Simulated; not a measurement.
Runs of the program on SrMn2P2. It takes space group P-3m1 (No. 164, trigonal). The conventional cell has a = 3.852 Å, b = 3.852 Å, c = 7.126 Å, α = 90.00°, β = 90.00°, γ = 120.00°. Around Sr (site symmetry -3m) lie 6 P at 3.06 Å. Mn (site symmetry 3m) is surrounded by 4 P at 2.27 to 2.32 Å. P (site symmetry 3m) is surrounded by 4 Mn at 2.27 to 2.32 Å. The cell is a database's computed one.

```tsv
task	level	spin	cell	k mesh	points for each segment of the path	gap on the mesh (eV)	pressure (GPa)	moment (μB)	relaxed volume (Å³/atom)	largest force (eV/Å)
band structure	revPBE	collinear, ferromagnetic start	as given	8 × 8 × 4	14	none	2.0	4.33	-	0.13
band structure	BLYP	collinear, ferromagnetic start	as given	8 × 8 × 4	14	none	4.1	4.07	-	0.19
band structure	LDA	collinear, ferromagnetic start	as given	8 × 8 × 4	14	none	-8.8	(b)	-	0.62
relaxation of cell and atoms	revPBE	collinear, ferromagnetic start	relaxed	8 × 8 × 4	-	none	0.0	4.58	18.80	-
relaxation of cell and atoms	PBEsol	collinear, ferromagnetic start	relaxed	8 × 8 × 4	-	none	0.0	3.52	(a)	-
band structure	LDA	non-collinear, ferromagnetic start, SOC	as given	6 × 6 × 3	14	none	-8.8	(d)	-	0.64
relaxation of cell and atoms	LDA	collinear, ferromagnetic start	relaxed	8 × 8 × 4	-	-	0.0	2.61	(c)	-
```

Alike in all rows: potentials or basis built-in PAW; cutoff (eV) 420; smearing fermi-dirac 0.05 eV.

**Question.** Fill in the values left out.

**Answer.** (a) 17.33; (b) 3.63; (c) 16.72; (d) 3.61.

Caveats: the PAW data sets come from PBE, with cores solved anew for the run's functional, which leaves a small shift of forces and pressure; the plane-wave basis is chosen anew once the cell has moved, so the energies of steps on either side of that aren't comparable (some runs); the thresholds are loose for stress (some runs).

A k mesh can miss the band edges, and rows without SOC leave out spin-orbit coupling on Sr.

A gap of «none» marks a metal or a gap under the smearing width.

Runs at the PBE level aren't shown here.

Wall-clock times with 5 atoms in the input: revPBE band structure, 24 s; BLYP band structure, 25 s; LDA band structure, 26 s; revPBE cell relaxation, 38 s; PBEsol cell relaxation, 39 s; LDA cell relaxation, 56 s; LDA band structure with spin-orbit coupling, 1.9 min. They ran on 2 threads of various Intel Xeon processors. Launch command: `dft run input.yaml --threads 2 --pin off --max-ram 5632MiB --backend cpu --events-out ev --progress --plain --runs-dir out`. This isn't a like-for-like benchmark. The hosts were shared, and the program was a development build.
